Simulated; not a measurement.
The system is NbB2.

```
CELL_PARAMETERS angstrom
3.08600 0.00000 0.00000
-1.54300 2.67255 0.00000
0.00000 0.00000 3.30600
ATOMIC_POSITIONS crystal
Nb 0.00000 0.00000 0.00000
B 0.66667 0.33333 0.50000
B 0.33333 0.66667 0.50000
```

Base run:

* Program: an electronic-structure code
* Functional: PBEsol
* Potentials or basis: built-in PAW
* Cutoff: 420 eV
* Density cutoff: 1680 eV
* k mesh: 10 × 10 × 8
* Occupations: fermi-dirac, width 0.05 eV
* Spin: no spin polarisation

Its results: band gap on the k mesh none (metal or under the smearing width); pressure 0.5 GPa.

Task: The run is repeated on the same cell with these changes: functional from PBEsol to LDA; hubbard terms from none to Nb d U = 7 eV; hubbard projectors from none to ortho-atomic (the default). What comes out?

Result: Band gap on the k mesh none (metal or under the smearing width); pressure -2.7 GPa.

Several settings changed at once, so the effect can't be laid on one alone.

Caveats: the PAW data sets come from PBE, with cores solved anew for the run's functional, which leaves a small shift of forces and pressure; U without spin polarisation on a metal has little footing (some runs); the U is typed as a test and isn't derived for this compound (some runs).

Not every run made on this cell is shown here.

Wall-clock times with 3 atoms in the input: PBEsol band structure, 2.9 s; LDA+U band structure, 5.5 s. They ran on 2 threads of Arm Neoverse N1. Launch command: `dft run input.yaml --threads 2 --pin off --max-ram 5120MiB --backend cpu --events-out ev --progress --plain --runs-dir out`. Each time covers all that its run computed. The hosts were shared, and the program was a development build.
